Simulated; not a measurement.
The following input was run with an electronic-structure code.

```yaml
crystal:
  lattice:
    - [6.1499993385, 0.0, 0.0]
    - [-3.0749996692, 5.3260556604, 0.0]
    - [0.0, 0.0, 24.8886351117]
  atoms:
    - { symbol: B, position: [0.4875115686, 0.4935724527, 0.6311724272] }
    - { symbol: Cl, position: [0.1761932472, 0.337706759, 0.656290558] }
    - { symbol: Cl, position: [0.7441798787, 0.6216867955, 0.6749758689] }
    - { symbol: Cl, position: [0.4844695704, -0.0079856049, 0.6318292436] }
basis:
  ecutwfc: 420
kpoints:
  mp_grid: { grid: [3, 3, 1] }
hamiltonian:
  xc: pbe
  dispersion: d3bj
scf:
  occupations: { method: gaussian, width: 0.05 }
output:
  forces: true
  eigenvalues: true
  write_density: true
  volumetric_format: npy
efield:
  axis: 3
  dipole_correction: true
  ramp_width: 0.04
```

Command:
```bash
dft run input.yaml --threads 2 --pin off --max-ram 6144MiB --backend cpu --events-out ev --progress --plain --runs-dir out
```

Level of theory: DFT PBE+D3(BJ), scalar-relativistic, plane waves, PAW.

Part of what the program printed, abridged:

```
Pseudopotentials: kind: paw
Pseudopotential: B, paw, valence charge 3, recommended cutoff 420 eV (normal)
Pseudopotential: Cl, paw, valence charge 7, recommended cutoff 420 eV (normal)
Functional definition: PBE
Crystal: 4 atoms, lattice volume = 815.233 Å³
Basis set: ecut = 420 eV, 15977 PW (Γ), exchange–correlation on 90×90×360 points (8 copies of the dense FFT grid, shifted against one another)
Bands: 16, of which v1, the nominal top of the filled ones, is band 12 counted from 1 (11 counted from 0)
Symmetry: 1 space group operations
Space group: P1 (ITA 1), of the structure as read, at distance tolerance 9.3e-5 Å
k-points: 5 of 9 (time reversal used)
Initial density: superposition of atomic densities (neutral atoms: chi_scale 0, normalization atom), corrected by the library's trained network
Initial wavefunctions: pseudopotential atomic-orbital guess
Functional: x = pbe(κ = 0.804, μ = 0.21951497), c = pbe(β = 0.06672455)
SCF iter   1: F=—  HF=-3394.619511 eV  |F-HF|=—  |Δ(HF+E_count)|=         —  Δρ=1.99e-3  dr2=8.38e-2  ethr=1.77e-3  p=0.019 e·Å  D=4.28e-3 V/Å  ΔV_dip=-0.11 eV  dr2_dipole=4.26e-4  V_vac-E_F(+/−)=6.18/6.28 eV  ⟨swp⟩=7.4  Hψ=551  notcnv=0
efield: sawtooth ramp at fractional position 0.1331 (placed from the atoms, in the widest stretch of the axis that holds none; the zero of the levels goes with the place), width 0.0400; the density the first Hamiltonian is built on has a dipole p = 0.019 e·Å; the dipole correction subtracts the counter field D = 4.28e-3 V/Å, which shifts the + side's vacuum level by -0.11 eV against the − side's; the planar-averaged density in the ramp window peaks in size at 1.1e-7 e/Å³
SCF iter   2: F=—  HF=-3394.641706 eV  |F-HF|=—  |Δ(HF+E_count)|=   2.22e-2  Δρ=4.24e-3  dr2=3.54e-1  ethr=3.49e-4  p=0.047 e·Å  D=1.05e-2 V/Å  ΔV_dip=-0.26 eV  dr2_dipole=1.46e-3  V_vac-E_F(+/−)=6.03/6.29 eV  ⟨swp⟩=4.2  Hψ=209  notcnv=0  recentre
SCF iter   3: F=—  HF=-3394.611573 eV  |F-HF|=—  |Δ(HF+E_count)|=   3.01e-2  Δρ=1.05e-3  dr2=2.07e-2  ethr=3.49e-4  p=0.044 e·Å  D=9.77e-3 V/Å  ΔV_dip=-0.24 eV  dr2_dipole=3.37e-4  V_vac-E_F(+/−)=6.10/6.35 eV  ⟨swp⟩=2.8  Hψ=119  notcnv=0
SCF iter   4: F=—  HF=-3394.610805 eV  |F-HF|=—  |Δ(HF+E_count)|=   7.68e-4  Δρ=3.32e-4  dr2=1.33e-3  ethr=8.62e-5  p=0.084 e·Å  D=1.86e-2 V/Å  ΔV_dip=-0.46 eV  dr2_dipole=5.15e-6  V_vac-E_F(+/−)=5.98/6.44 eV  ⟨swp⟩=2.0  Hψ=130  notcnv=0
SCF iter   5: F=—  HF=-3394.610983 eV  |F-HF|=—  |Δ(HF+E_count)|=   1.78e-4  Δρ=1.70e-4  dr2=4.38e-4  ethr=5.56e-6  p=0.095 e·Å  D=2.11e-2 V/Å  ΔV_dip=-0.53 eV  dr2_dipole=3.98e-8  V_vac-E_F(+/−)=5.96/6.48 eV  ⟨swp⟩=3.2  Hψ=151  notcnv=0
SCF iter   6: F=—  HF=-3394.610918 eV  |F-HF|=—  |Δ(HF+E_count)|=   6.51e-5  Δρ=4.47e-5  dr2=1.48e-5  ethr=1.83e-6  p=0.095 e·Å  D=2.11e-2 V/Å  ΔV_dip=-0.53 eV  dr2_dipole=3.82e-7  V_vac-E_F(+/−)=5.96/6.49 eV  ⟨swp⟩=1.2  Hψ=96  notcnv=0
SCF iter   7: F=—  HF=-3394.610959 eV  |F-HF|=—  |Δ(HF+E_count)|=   4.11e-5  Δρ=1.70e-5  dr2=3.70e-6  ethr=6.18e-8  p=0.097 e·Å  D=2.15e-2 V/Å  ΔV_dip=-0.53 eV  dr2_dipole=2.31e-8  V_vac-E_F(+/−)=5.96/6.49 eV  ⟨swp⟩=2.4  Hψ=123  notcnv=0
SCF iter   8: F=—  HF=-3394.610959 eV  |F-HF|=—  |Δ(HF+E_count)|=   5.05e-7  Δρ=7.28e-6  dr2=8.74e-7  ethr=1.54e-8  p=0.097 e·Å  D=2.15e-2 V/Å  ΔV_dip=-0.54 eV  dr2_dipole=9.08e-11  V_vac-E_F(+/−)=5.96/6.49 eV  ⟨swp⟩=2.2  Hψ=139  notcnv=0
SCF iter   9: F=—  HF=-3394.610959 eV  |F-HF|=—  |Δ(HF+E_count)|=   1.10e-7  Δρ=3.39e-6  dr2=1.76e-7  ethr=3.64e-9  p=0.097 e·Å  D=2.15e-2 V/Å  ΔV_dip=-0.54 eV  dr2_dipole=5.62e-11  V_vac-E_F(+/−)=5.96/6.49 eV  ⟨swp⟩=1.0  Hψ=80  notcnv=0
SCF iter  10: F=-3394.610959 eV  HF=-3394.610959 eV  |F-HF|=2.92e-9  |Δ(HF+E_count)|=   1.48e-8  Δρ=5.19e-7  dr2=4.17e-9  ethr=4.17e-10  p=0.097 e·Å  D=2.15e-2 V/Å  ΔV_dip=-0.54 eV  dr2_dipole=1.63e-12  V_vac-E_F(+/−)=5.96/6.49 eV  ⟨swp⟩=10.4  Hψ=402  notcnv=0
SCF 1 converged in 10 iterations: F = -3394.610959 eV  dr2 = 4.17e-9
SCF converged after 10 iterations
Free energy (F): -3394.610959 eV
Harris-Foulkes:  -3394.610959 eV  (|F-HF|=2.92e-9)
Internal energy: -3394.610959 eV  (E = F + TS)
E sigma→0 (E₀):  -3394.610959 eV
Fermi energy:    -5.301284 eV
Dipole field:    D = 0.021522 V/Å  (p = 0.096961 e·Å, saw-weighted, corrected)
Work function:   Φ+ = 5.9573 eV   Φ− = 6.4929 eV
Levels:          The Fermi level and band energies are counted from a zero that moves with the ramp; work functions are not
--- Per-component energies (eV) ---
  E_band       = -272.719816
  E_kinetic    = 516.907200
  E_local      = -6366.305618  (includes V_loc(G=0)·N_el)
  E_nonlocal   = 97.612881
  E_hartree    = 2932.872415
  E_xc         = -346.122971
  E_vxc        = -394.222129  (∫ρ·V_xc dr)
  E_paw        = -2055.647409  (= ΣΔE_a)
  E_vpaw       = 7.519643  (= ΣTr[D̂ρ^β])
  E_aug_tail   = 0.000271  (compensation charges beyond the density's cutoff)
  E_efield     = 0.001043  (sawtooth field / dipole correction)
  E_vefield    = 0.022759  (∫n·V_field dr)
  E_ewald      = 1826.340954
  E_disp       = -0.269724  (pairwise vdW)
  E_smearing   =  0.000000  (= −TS)
--- Forces (eV/Å), atoms counted from 1 ---
  atom   1  B     -0.81579399    -0.46952768     3.71017377
  atom   2  Cl     1.20164759     0.69643554    -1.65952132
  atom   3  Cl    -0.44421002    -0.25391273    -1.73135108
  atom   4  Cl     0.05836523     0.02700958    -0.31932048
--- Band table (eV; the first three rows and the last of 5) ---
  k-point 0: bands = ["-21.8845", "-21.0228", "-17.6182", "-12.7685", "-10.8159", "-9.4034", "-9.3982", "-8.3656", "-7.7838", "-5.9019", "-5.7401", "-5.6343", "-5.0772", "-1.9970", "0.1278", "0.5990"]
  k-point 1: bands = ["-21.8626", "-21.0464", "-17.6386", "-12.7430", "-10.8639", "-9.3964", "-9.2568", "-8.2481", "-7.8065", "-6.2682", "-5.7167", "-5.5565", "-4.8084", "-2.6157", "0.5815", "0.7373"]
  k-point 2: bands = ["-21.8481", "-21.0700", "-17.6262", "-12.6561", "-10.9033", "-9.6048", "-9.3530", "-8.0182", "-7.8881", "-5.9364", "-5.7563", "-5.6530", "-5.0226", "-2.2374", "0.4252", "0.6235"]
  k-point 4: bands = ["-21.8626", "-21.0464", "-17.6386", "-12.7429", "-10.8640", "-9.3965", "-9.2568", "-8.2478", "-7.8066", "-6.2682", "-5.7168", "-5.5566", "-4.8083", "-2.6160", "0.5818", "0.7374"]
```

The run converged.

The run took 5.8 s on 2 threads of Intel(R) Xeon(R) Platinum 8375C CPU @ 2.90GHz (Ice Lake), on a shared host, peak memory 0.79 GiB.